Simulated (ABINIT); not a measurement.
RbAu:

```
CELL_PARAMETERS angstrom
4.09800 0.00000 0.00000
0.00000 4.09800 0.00000
0.00000 0.00000 4.09800
ATOMIC_POSITIONS crystal
Au 0.00000 0.00000 0.00000
Rb 0.50000 0.50000 0.50000
```

Base run:

| Property | Result |
| --- | --- |
| Program | ABINIT 10.8.3 (patched build) |
| Functional | HSE06 |
| Potentials or basis | SPMS NC PBE v1.0 |
| Cutoff | 490 eV |
| k mesh | 4 × 4 × 4 |
| Occupations | fixed |
| Spin | no spin polarisation |

Its results: band gap on the k mesh 0.48 eV, indirect (least direct gap 1.99 eV); pressure 0.9 GPa.

Question: The run is repeated on the same cell with these changes: functional from HSE06 to PBEsol. What comes out?

Answer: Band gap on the k mesh 0.16 eV, indirect (least direct gap 1.58 eV); pressure -0.6 GPa.

HSE06 gives the wider gap, since exact exchange removes part of the self-interaction.

Caveats: the potentials were made for another functional, which shifts forces and pressure; spin-orbit coupling is left out, which moves the levels of the heavy elements; Libxc's HSE differs a little from that of other programs (some runs).

A k mesh can miss the band edges.

Wall times with 2 atoms in the input: PBEsol single point, 2.4 s; HSE06 single point, 11 min. They ran on 8 MPI ranks of Arm Neoverse V2. Launch command: `mpirun --bind-to none -np 8 abinit run.abi > log 2>&1`. Each time covers all that its run computed. The hosts were shared with other jobs, which can slow a run.
